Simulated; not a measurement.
Straining BaCuGe

These are results of DFT PBE, scalar-relativistic, plane waves, PAW, not measurements. Run with 420 eV cutoff, 12×12×8 k-mesh, Gaussian smearing of 0.10 eV, no spin polarisation.

Reference structure (relaxed):

```yaml
crystal:
  lattice:
    - [4.28127, 0.00000, 0.00000]
    - [-2.14064, 3.70769, 0.00000]
    - [0.00000, 0.00000, 4.99502]
  atoms:
    - { symbol: Ba, position: [0.00000, 0.00000, 0.00000] }
    - { symbol: Cu, position: [0.33333, 0.66667, 0.50000] }
    - { symbol: Ge, position: [0.66667, 0.33333, 0.50000] }
```

Deformation: shear that moves c along a by the strain times its height over the a-b plane, the cell held and the atoms relaxed, all within the symmetry that the strain leaves. Energies are extrapolated to zero smearing. Stress is positive in compression, on the Cartesian axes of the cell above.

Strains computed: +2.0, +4.0 %.

(1) At which strain does the energy stand 2.7 meV/atom over the relaxed crystal with σxx = 0.02, σyy = 0.08, σzz = 0.04, σyz = 0.00, σxz = -0.77, σxy = 0.00 GPa?

Answers

(1) +4.0 %.

Wall-clock times with 3 atoms in the input, where recorded: PBE single point, 16 s; PBE relaxation (2 runs), 2.3 min each. They ran on one thread (processor not recorded). This isn't a like-for-like benchmark. The program was a development build.
